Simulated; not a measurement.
# BaSn2: energy and pressure over a range of volumes

The task here is to estimate one member of a computed series from the others.

Method: DFT LDA, scalar-relativistic.

**The structure to begin with**

It takes space group P-3m1 (No. 164, trigonal). The conventional cell has a = 4.652 Å, b = 4.652 Å, c = 5.546 Å, α = 90.00°, β = 90.00°, γ = 120.00°. Ba (site symmetry -3m) is surrounded by 6 Sn at 3.47 Å. Sn (site symmetry 3m) is surrounded by 3 Sn at 2.92 Å and 3 Ba at 3.47 Å.

Coordinates:

```
Ba Sn
1.0
     4.65200    0.00000    0.00000
    -2.32600    4.02875    0.00000
     0.00000    0.00000    5.54600
Ba Sn
1 2
Direct
  0.00000 0.00000 0.50000
  0.66667 0.33333 0.89694
  0.33333 0.66667 0.10306
```

Atoms are numbered in the order of the input: Ba1, Sn2, Sn3.

Set-up of the first run:

Contents of input.yaml:

```yaml
crystal:
  lattice:
    - [4.557034502, 0.0, 0.0]
    - [-2.2785172511, 3.9465076447, 0.0]
    - [0.0, 0.0, 5.4327845589]
  atoms:
    - { symbol: Ba, position: [0.0, 0.0, 0.5] }
    - { symbol: Sn, position: [0.6666666667, 0.3333333333, 0.89694] }
    - { symbol: Sn, position: [0.3333333333, 0.6666666667, 0.10306] }
kpoints:
  mp_grid: { grid: [8, 8, 6] }
  band_path:
    path:
      - [0.0, 0.0, 0.0]
      - [0.5, 0.0, 0.0]
      - [0.3333333333, 0.3333333333, 0.0]
      - [0.0, 0.0, 0.0]
      - [0.0, 0.0, 0.5]
      - [0.5, 0.0, 0.5]
      - [0.3333333333, 0.3333333333, 0.5]
      - [0.0, 0.0, 0.5]
      - [0.5, 0.0, 0.5]
    npoints: 5
scf:
  occupations: { method: fermi_dirac, width: 0.08 }
hamiltonian:
  xc: lda
  pseudopotentials: { kind: all_electron, lapw: { basis_error: 0.0005 } }
output:
  forces: true
  stress: true
  eigenvalues: true
```

Started as:

```sh
dft run input.yaml --threads 1 --pin off --max-ram 4096MiB --backend cpu --events-out ev --progress --plain --runs-dir out
```

Among the steps run: Volume × 0.94, LAPW; Volume × 0.94, PAW; Volume × 0.94, crystal datasets; Volume × 0.98, LAPW; Volume × 0.98, PAW; Volume × 0.98, crystal datasets; Volume × 1.01, LAPW; Volume × 1.01, PAW; Volume × 1.01, crystal datasets; Volume × 1.04, LAPW; Volume × 1.04, PAW; Volume × 1.04, crystal datasets.

One table of the session follows, with a row left open; its other results are not shown here.

It belongs to the step «The equation of state». 

```
          method  volume (Å³/atom)  largest force (eV/Å)
            LAPW            32.568                 0.094
            LAPW            33.954                 0.046
            LAPW            34.994                 0.013
            LAPW            36.033                 0.018
             PAW            32.568                 0.094
             PAW            33.954                     ?
             PAW            34.994                 0.013
             PAW            36.033                 0.018
crystal datasets            32.568                 0.094
crystal datasets            33.954                 0.046
crystal datasets            34.994                 0.013
crystal datasets            36.033                 0.018
```

Estimate the missing values for PAW, 33.954.

The run gave: largest force (eV/Å): 0.045. In the column «largest force (eV/Å)» it lies between crystal datasets, 36.033 (0.018) and LAPW, 33.954 (0.046).

Limits of these values: Warnings in the runs' records: gradients without spin orbit, crystal datasets made.

Timing: 12 timed runs behind this (inputs of 3 atoms) took 11 to 83 s of wall time each (median 18 s), on one thread of Arm Neoverse V1. The hosts were shared with other jobs. The program was a development build.
